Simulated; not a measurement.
**Calculated with an electronic-structure code: NaCd₄As₃, settings compared**

The input file (plane waves):

```yaml
crystal:
  lattice:
    - [2.225406, 3.854509, 0.0]
    - [-2.225406, 3.854509, 0.0]
    - [0.0, -2.569673, 11.217452]
  atoms:
    - { symbol: Na, position: [0.5, 0.5, 0.5] }
    - { symbol: Cd, position: [0.09568, 0.09568, 0.28704] }
    - { symbol: Cd, position: [0.90432, 0.90432, 0.71296] }
    - { symbol: Cd, position: [0.29908, 0.29908, 0.89724] }
    - { symbol: Cd, position: [0.70092, 0.70092, 0.10276] }
    - { symbol: As, position: [0.22053, 0.22053, 0.66159] }
    - { symbol: As, position: [0.77947, 0.77947, 0.33841] }
    - { symbol: As, position: [0.0, 0.0, 0.0] }
  symmetry: { tolerance: 0.0003 }
kpoints:
  mp_grid: { grid: [5, 5, 5], shift: [0, 0, 0] }
magnetization:
  spin_polarized: false
scf:
  occupations: { method: fermi_dirac }
hamiltonian:
  pseudopotentials: { kind: paw }
  xc: r2scan
basis:
  ecutwfc: 500
output:
  forces: true
  stress: true
  eigenvalues: true
```

The command:

```bash
dft run input.yaml --threads 1 --pin off --max-ram 2560MiB --backend cpu --events-out ev --progress --plain --runs-dir out
```

Origin of the cell: a database entry, scaled a little.

The smearing width isn't typed, so it takes its default of 0.1 eV.

Output of this run (shortened):

```
SCF iter   1: F=—  HF=-49157.475748 eV  Δρ=6.42e-3  dr2=1.02e-1  dr2_τ=4.57e-2  defer=21
SCF iter   2: F=—  HF=-49157.534928 eV  Δρ=4.86e-3  dr2=2.00e-1  dr2_τ=1.33e-3  defer=79
SCF iter   3: F=—  HF=-49157.499798 eV  Δρ=1.66e-3  dr2=5.24e-2  dr2_τ=2.60e-4  defer=79
SCF iter   4: F=—  HF=-49157.491563 eV  Δρ=5.53e-4  dr2=9.06e-4  dr2_τ=2.37e-5  defer=78
SCF iter   5: F=—  HF=-49157.491327 eV  Δρ=1.07e-4  dr2=3.71e-5  dr2_τ=1.55e-6  defer=78
SCF iter   6: F=—  HF=-49157.491223 eV  Δρ=2.93e-5  dr2=1.04e-6  dr2_τ=8.32e-8  defer=78
SCF iter   7: F=-49157.491224 eV  HF=-49157.491224 eV  Δρ=7.55e-6  dr2=9.94e-8  dr2_τ=6.62e-9
SCF 1 converged in 7 iterations: F = -49157.491224 eV  dr2 = 9.94e-8
SCF converged after 7 iterations
Free energy (F): -49157.491224 eV
Harris-Foulkes:  -49157.491224 eV  (|F-HF|=6.61e-8)
Internal energy: -49157.476125 eV  (E = F + TS)
E sigma→0 (E₀):  -49157.483674 eV
Entropy (-TS):   -0.015099 eV (-1.887 meV/atom)
Fermi energy:    9.828301 eV
--- Per-component energies (eV) ---
  E_band       = -2928.198077
  E_kinetic    = 2453.993013
  E_local      = -21479.064783  (includes V_loc(G=0)·N_el)
  E_nonlocal   = -1758.427808
  E_hartree    = 10348.517460
  E_xc         = -934.694986
  E_vxc        = -1295.029852  (∫ρ·V_xc dr)
  E_paw        = -22233.284318  (= ΣΔE_a)
  E_vpaw       = -1634.570585  (= ΣTr[D̂ρ^β])
  E_aug_tail   = 0.000008  (compensation charges beyond the density's cutoff)
  E_vtau       = 87.839401  (kinetic-family band-sum trace: ∫τ·v_τ [+ j·A + Jᵃ·Aᵃ] dr)
  E_ewald      = -15547.857138
  E_core_change = -6.657573  (= ΣΔE_core)
  E_smearing   = -0.015099  (= −TS)
  Σ components = -49157.491224   (vs F -49157.491224, Δ=0.00e0)
--- Forces (eV/Å), atoms counted from 1 ---
  atom   1  Na    -0.000000    -0.000000     0.000000
[… 2 lines left out …]
  atom   4  Cd    -0.000000    -0.000000     0.098384
  atom   5  Cd    -0.000000     0.000000    -0.098384
  atom   6  As    -0.000000     0.000000    -0.184771
  atom   7  As     0.000000    -0.000000     0.184771
  atom   8  As     0.000000     0.000000     0.000000
  max |Σ_I F_I| component: 2.78e-17 eV/Å
--- Stress (GPa, compression-positive) ---
        1.225022      -0.000000      -0.000000
       -0.000000       1.225022       0.000000
       -0.000000       0.000000       1.149699
  P = ⅓ Tr σ = 1.1999 GPa (11.999 kbar)
```

The same input was run again with these changes:

1. `basis.xc_grid` default → 3; `crystal.symmetry` { tolerance: 0.0003 } → { detect: false }; `scf.convergence.dr2_threshold` default → 0.0001
2. `basis.ecutwfc` 500 → "25.7 Ry"; `scf.mixing.preconditioner` default → ldos
3. `scf.algorithm` default → direct_min
4. `kpoints.mp_grid.grid` [5, 5, 5] → [1, 1, 1]; `scf.max_iter` default → 75

| run | end | SCF iterations | P (GPa) | max force component (eV/Å) | moment (μB) | ΔE(σ→0) (meV/atom) |
| --- | --- | --- | --- | --- | --- | --- |
| base | converged | 7 | 1.20 | 0.185 | – | 0 |
| 1 | converged | 6 | 1.20 | 0.185 | – | 0.00 |
| 2 | converged | 8 | 1.21 | 0.187 | – | 9.35 |
| 3 | converged | 6 | 1.20 | 0.185 | – | 0.00 |
| 4 | converged | 14 | 19.76 | 1.719 | – | 2673.94 |

Energies are compared only where functional, datasets, charge and starting cell are the same.

Not properties of the system: run 2 (too coarse or loose: `basis.ecutwfc` = "25.7 Ry"), run 4 (one k-point for a small cell).

Caveats of the base run: the k mesh is coarse if the cell is a metal.

Run 1: the SCF threshold is loose for forces.
Run 2: the cutoff lies below the datasets' advice.

Time of the base run: 18 s of wall time on 1 CPU thread(s) of a shared host, from the program's own first density.
